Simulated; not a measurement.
**InP: what changed settings do**

All trials start from this input:

```yaml
crystal:
  lattice:
    - [0.0, 2.9519763857, 2.9519763857]
    - [2.9519763857, 0.0, 2.9519763857]
    - [2.9519763857, 2.9519763857, 0.0]
  atoms:
    - { symbol: In, position: [0.0, 0.0, 0.0] }
    - { symbol: P, position: [0.25, 0.25, 0.25] }
basis:
  ecutwfc: 420
kpoints:
  mp_grid: { grid: [4, 4, 4] }
hamiltonian:
  xc: pbe
scf:
  occupations: { method: gaussian, width: 0.1 }
output:
  forces: true
  stress: true
  eigenvalues: true
```

Command:

```bash
dft run input.yaml --threads 1 --pin off --max-ram 1331MiB --backend cpu --events-out ev --progress --plain --runs-dir out
```

The run converges in 7 SCF iterations on 8 irreducible k-points: pressure 1.95 GPa, gap on the sampled k-points 0.58 eV.

The inputs are trials, many of them unsound on purpose. Their numbers show the effect of the settings and aren't properties of the material. Each trial's input is given as a difference from the reference's; energies are extrapolated to zero smearing where there is one, and pressure is positive in compression. Charged cells sit in a uniform background, and their pressures hang on that convention.

Trial 1 (volume scaled):

```diff
 crystal:
   lattice:
-    - [0.0, 2.9519763857, 2.9519763857]
-    - [2.9519763857, 0.0, 2.9519763857]
-    - [2.9519763857, 2.9519763857, 0.0]
+    - [0.0, 3.0286851688, 3.0286851688]
+    - [3.0286851688, 0.0, 3.0286851688]
+    - [3.0286851688, 3.0286851688, 0.0]
 basis:
-  ecutwfc: 420
+  precision: f64
 kpoints:
-  mp_grid: { grid: [4, 4, 4] }
+  mp_grid: { kspacing: 0.66 }
 scf:
+  eigensolver: { kind: davidson }
+  max_iter: 300
```

The run converges in 7 SCF iterations on 4 irreducible k-points: energy 141 meV per atom above the reference, pressure -1.71 GPa.

Trial 2:

```diff
 crystal:
+  symmetry: { tolerance: 0.001 }
 basis:
-  ecutwfc: 420
+  ecutwfc: "17 Ha"
 hamiltonian:
+  dispersion: d3bj
```

The run converges in 7 SCF iterations on 8 irreducible k-points: pressure -0.18 GPa, gap on the sampled k-points 0.58 eV.

Trial 3 (strained):

```diff
 crystal:
   lattice:
-    - [0.0, 2.9519763857, 2.9519763857]
-    - [2.9519763857, 0.0, 2.9519763857]
-    - [2.9519763857, 2.9519763857, 0.0]
+    - [-0.1117799538, 3.0187702528, 3.1999457702]
+    - [2.676034725, 0.1309765746, 2.9571892418]
+    - [2.6716205281, 2.7715995275, 0.1353907716]
+total_charge: -2
 kpoints:
-  mp_grid: { grid: [4, 4, 4] }
+  mp_grid: { grid: [5, 1, 1] }
 hamiltonian:
+  dispersion: d3bjatm
```

The run converges in 10 SCF iterations on 3 irreducible k-points: pressure 53.46 GPa (with the neutralising background of the charged cell), largest force 1.984 eV/Å, gap on the sampled k-points 0.52 eV.

Trial 4:

```diff
 hamiltonian:
-  xc: pbe
+  xc: lda
```

The run converges in 6 SCF iterations on 8 irreducible k-points: pressure -2.42 GPa, gap on the sampled k-points 0.34 eV.

Trial 5:

```diff
 basis:
-  ecutwfc: 420
+  ecutwfc: "11 Ha"
 scf:
+  convergence: { dr2_threshold: "1e-13 eV" }
 output:
+  efg: {}
```

The run converges in 10 SCF iterations on 8 irreducible k-points: energy 55.9 meV per atom above the reference, pressure 2.01 GPa, gap on the sampled k-points 0.60 eV. It warns that the cutoff lies under the recommended one, 420 eV for these potentials; that field gradients leave spin–orbit coupling out.

Trial 6:

```diff
 kpoints:
-  mp_grid: { grid: [4, 4, 4] }
+  mp_grid: { kspacing: 0.8 }
 hamiltonian:
+  dispersion: d3bj
 scf:
+  convergence: { dr2_threshold: "1e-11 eV" }
 output:
-  eigenvalues: true
+  eigenvalues: false
```

The run converges in 9 SCF iterations on 4 irreducible k-points: pressure 0.44 GPa.

Trial 7:

```diff
 kpoints:
-  mp_grid: { grid: [4, 4, 4] }
+  mp_grid: { grid: [4, 2, 2] }
 hamiltonian:
-  xc: pbe
+  xc: revpbe
+  hubbard: { sites: [{ species: In, l: d, u: 5.8, j: 0.39 }] }
```

The run converges in 8 SCF iterations on 6 irreducible k-points: pressure 5.56 GPa, largest force 0.300 eV/Å, gap on the sampled k-points 0.69 eV. It warns that the mesh lowers the symmetry. Under a U the state reached may not be the lowest. Forces of revPBE on these PAW sets can be off by 10 %.

Trial 8:

```diff
 kpoints:
-  mp_grid: { grid: [4, 4, 4] }
+  mp_grid: { grid: [1, 3, 1] }
```

The run converges in 9 SCF iterations on 2 irreducible k-points: energy 3.61 eV per atom above the reference, pressure 20.33 GPa, largest force 1.952 eV/Å. It warns that the mesh lowers the symmetry.

Trial 9:

```diff
 basis:
-  ecutwfc: 420
+  ecutwfc: "0.4 keV"
 scf:
+  max_iter: 55
```

The program refuses the input:

```text
Error: YAML parse error: error: line 10 column 12: unknown unit factor `keV`
```

Trial 10:

```diff
+total_charge: -0.1
 kpoints:
-  mp_grid: { grid: [4, 4, 4] }
+  mp_grid: { kspacing: 1.1 }
 hamiltonian:
+  dispersion: none
```

The run converges in 7 SCF iterations on 3 irreducible k-points: pressure 7.20 GPa (with the neutralising background of the charged cell), no gap.

Wall times with 2 atoms in the input, where recorded: PBE+D3(BJ) single point (2 runs), 2.2 to 2.4 s each; PBE+D3(BJ)+ATM single point, 3.1 s; PBE single point (5 runs), 1.8 to 4.3 s each; LDA single point, 3.5 s; revPBE+U single point, 4.7 s. They ran on one thread (processor not recorded). Each time covers all that its run computed. The program was a development build.
